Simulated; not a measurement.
A relaxation computed with an electronic-structure code, from input to last step.

```yaml
crystal:
  lattice:
    - [5.1478345829, -1.8384084226, 0.0161917789]
    - [5.1478345829, 1.8384084226, 0.0161917789]
    - [-4.2411704134, 0.0, 7.2587089205]
  atoms:
    - { symbol: Nb, position: [0.8482575641, 0.8482575641, 0.8091692887] }
    - { symbol: Nb, position: [0.1517424359, 0.1517424359, 0.1908307113] }
    - { symbol: Sb, position: [0.5954230542, 0.5954230542, 0.8908613929] }
    - { symbol: Sb, position: [0.4045769458, 0.4045769458, 0.1091386071] }
    - { symbol: Sb, position: [0.1491074068, 0.1491074068, 0.535954841] }
    - { symbol: Sb, position: [0.8508925932, 0.8508925932, 0.464045159] }
basis:
  ecutwfc: 500
kpoints:
  mp_grid: { grid: [10, 10, 6] }
hamiltonian:
  xc: r2scan
scf:
  occupations: { method: gaussian, width: 0.1 }
output:
  forces: true
  stress: true
  eigenvalues: true
relax:
  adjacent_minimum: "off"
  f_tol: 0.01
  max_steps: 60
  cell: { stress_tol: 0.1 }
```

```bash
dft run input.yaml --threads 2 --pin off --max-ram 5120MiB --backend cpu --events-out ev --progress --plain --runs-dir out
```

Theory: DFT r2SCAN, scalar-relativistic, plane waves, PAW.

Of 4 frames 3 are shown, positions in Å and forces in eV/Å; the SCF threshold varies from step to step. Steps run on the plane waves of an earlier cell, with a Pulay correction in the pressure. The basis is chosen afresh for the last frame, the zero of the energies, and at times for earlier ones too; energy and pressure can step there, also at an unchanged geometry. Where two frames share a geometry here, they differ by under 2 meV/atom and 0.3 GPa. The mark taken_back stands on steps that the optimiser undid.

```xyz
6
Lattice="5.1478 -1.8384 0.0162 5.1478 1.8384 0.0162 -4.2412 0.0000 7.2587" Properties=species:S:1:pos:R:3:forces:R:3 pbc="T T T" step=1 free_energy_over_end_meV_per_atom=0.05 pressure_GPa=-0.13
Nb    5.3016    0.0000    5.9010   -0.0135    0.0000    0.0162
Nb    0.7529    0.0000    1.3901    0.0135    0.0000   -0.0162
Sb    2.3520    0.0000    6.4858    0.0121    0.0000    0.0003
Sb    3.7025    0.0000    0.8053   -0.0121    0.0000   -0.0003
Sb   -0.7379    0.0000    3.8952   -0.0173    0.0000   -0.0303
Sb    6.7924    0.0000    3.3959    0.0173    0.0000    0.0303
6
Lattice="5.1335 -1.8382 0.0184 5.1335 1.8382 0.0184 -4.2262 0.0000 7.2505" Properties=species:S:1:pos:R:3:forces:R:3 pbc="T T T" step=2 free_energy_over_end_meV_per_atom=0.13 pressure_GPa=0.23 taken_back
Nb    5.2839    0.0000    5.9006    0.0357    0.0000   -0.0355
Nb    0.7569    0.0000    1.3867   -0.0357    0.0000    0.0355
Sb    2.3497    0.0000    6.4784   -0.0155    0.0000   -0.0019
Sb    3.6912    0.0000    0.8089    0.0155    0.0000    0.0019
Sb   -0.7360    0.0000    3.8836    0.0297    0.0000    0.0510
Sb    6.7769    0.0000    3.4037   -0.0297    0.0000   -0.0510
6
Lattice="5.1414 -1.8391 0.0174 5.1414 1.8391 0.0174 -4.2341 0.0000 7.2545" Properties=species:S:1:pos:R:3:forces:R:3 pbc="T T T" step=4 free_energy_over_end_meV_per_atom=0.00 pressure_GPa=0.00
Nb    5.2951    0.0000    5.9006   -0.0035    0.0000   -0.0002
Nb    0.7535    0.0000    1.3887    0.0035    0.0000    0.0002
Sb    2.3516    0.0000    6.4827    0.0009    0.0000   -0.0004
Sb    3.6971    0.0000    0.8067   -0.0009    0.0000    0.0004
Sb   -0.7366    0.0000    3.8910    0.0003    0.0000   -0.0010
Sb    6.7853    0.0000    3.3984   -0.0003    0.0000    0.0010
```

Time: 3.7 min on 2 threads of Oxide Virtual Turin-like Processor (Zen 5) (shared host), peak memory 1.7 GiB.